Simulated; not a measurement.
## K: the effect of target pressure

Crystal: K.

```
CELL_PARAMETERS angstrom
0.00000 3.39187 3.39187
3.39187 0.00000 3.39187
3.39187 3.39187 0.00000
ATOMIC_POSITIONS crystal
K 0.00000 0.00000 0.00000
```

This isn't the form of K at room conditions, which is bcc.

Alike in all runs:

```yaml
Program: an electronic-structure code
Task: relaxation of cell and atoms
Functional: r2SCAN
Potentials_or_basis: built-in PAW
Cutoff: "500 eV (not typed: the program's choice for these potentials)"
k_mesh: 7 × 7 × 7
Occupations: fermi-dirac, width 0.05 eV
Spin: no spin polarisation
```

Each run relaxes the cell or the atoms first.

One run gave: relaxed volume 76.45 Å³/atom. Which target pressure did it use?
A. 10 GPa
B. 5 GPa
C. 0 GPa
D. 30 GPa
E. 20 GPa

C.

```tsv
target pressure	relaxed volume (Å³/atom)
0 GPa	76.45
2 GPa	55.69
5 GPa	44.44
10 GPa	35.88
20 GPa	27.27
30 GPa	22.13
```

Caveats: the plane-wave basis is chosen anew once the cell has moved, so the energies of steps on either side of that aren't comparable; the PAW data sets come from PBE, with cores solved anew for the run's functional, which leaves a small shift of forces and pressure; the volume moved by over 15 % (some runs).

Run times: 6 timed runs behind this (r2SCAN cell relaxation) took 6.6 to 17 s of wall time each (median 13 s), on 2 threads of Arm Neoverse V1. Launch command: `dft run input.yaml --threads 2 --pin off --max-ram 5632MiB --backend cpu --events-out ev --progress --plain --runs-dir out`. The hosts were shared with other jobs. The program was a development build.
